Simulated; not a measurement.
Here is a calculation.

input.yaml

```yaml
crystal:
  lattice:
    - [0.0, 3.321058, 3.321058]
    - [3.321058, 0.0, 3.321058]
    - [3.321058, 3.321058, 0.0]
  atoms:
    - { symbol: In, position: [0.5, 0.5, 0.5] }
    - { symbol: Ti, position: [0.25, 0.25, 0.25] }
    - { symbol: Ti, position: [0.0, 0.0, 0.0] }
    - { symbol: Ti, position: [0.75, 0.75, 0.75] }
hamiltonian:
  xc: pbesol
  pseudopotentials: { kind: paw, source: jth, xc_functional: pbe }
kpoints:
  mp_grid: { grid: [7, 7, 7] }
scf:
  occupations: { method: fermi_dirac, width: 0.05 }
output:
  forces: true
  stress: true
  eigenvalues: true
```

Potentials or basis: JTH PAW.

Command:

```console
$ dft run input.yaml --threads 2 --pin off --max-ram 5632MiB --backend cpu --events-out ev --progress --plain --runs-dir out
```

Task: What does it give for the pressure?

Result: -5.2 GPa.

Task: Predict the band gap on the k mesh.

Result: None (metal or under the smearing width).

Cost: the PBEsol single point behind this (4 atoms in its input) took 2.1 min on 2 threads of AMD EPYC 7R13 (Zen 3), with a peak memory of 4.8 GiB. The host was shared with other jobs. The program was a development build.
